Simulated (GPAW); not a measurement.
The system is KI.

```xyz
2
Lattice="0.0000 3.5328 3.5328 3.5328 0.0000 3.5328 3.5328 3.5328 0.0000" Properties=species:S:1:pos:R:3 pbc="T T T"
I     3.5328    3.5328    3.5328
K     0.0000    0.0000    0.0000
```

| Item | Value |
| --- | --- |
| Program | GPAW 26.7.0 |
| Task | relaxation of cell and atoms |
| Functional | PBEsol |
| Dispersion | D3 |
| Potentials or basis | PAW data sets generated in the run's folder for this functional |
| Cutoff | 600 eV |
| Basis | pw |
| k mesh | 7 × 7 × 7 |
| Occupations | fermi-dirac, width 0.05 eV |
| Spin | no spin polarisation |

At the start: pressure -0.7 GPa; volume 44.09 Å³/atom.

Question: Where does the relaxation end?

Answer: Over 4 steps the energy falls by 6.0 meV/atom and the volume is 41.50 Å³/atom (-5.9 %); space group Fm-3m (No. 225, to 0.05 Å).

Step by step:
```tsv
step	energy change (eV)	largest force (eV/Å)	pressure (GPa)	volume (Å³)
1	0.0000	0.0000	-0.69	88.18
2	-0.0015	0.0000	-0.65	87.83
3	-0.0118	0.0000	0.08	82.42
4	-0.0119	0.0000	-0.01	82.99
```

Final structure:
```
I K
1.0
     0.00000    3.46207    3.46207
     3.46207    0.00000    3.46207
     3.46207    3.46207    0.00000
I K
1 1
Cartesian
  3.4621 3.4621 3.4621
  0.0000 0.0000 0.0000
```

Caveat: the real-space grid changes only in steps as the cell moves.

Time and hardware: the PBEsol+D3 cell relaxation behind this (2 atoms in its input) took 34 s of wall time on one thread of Intel Xeon 6975P-C (Granite Rapids). The host was shared, so the time is rough.
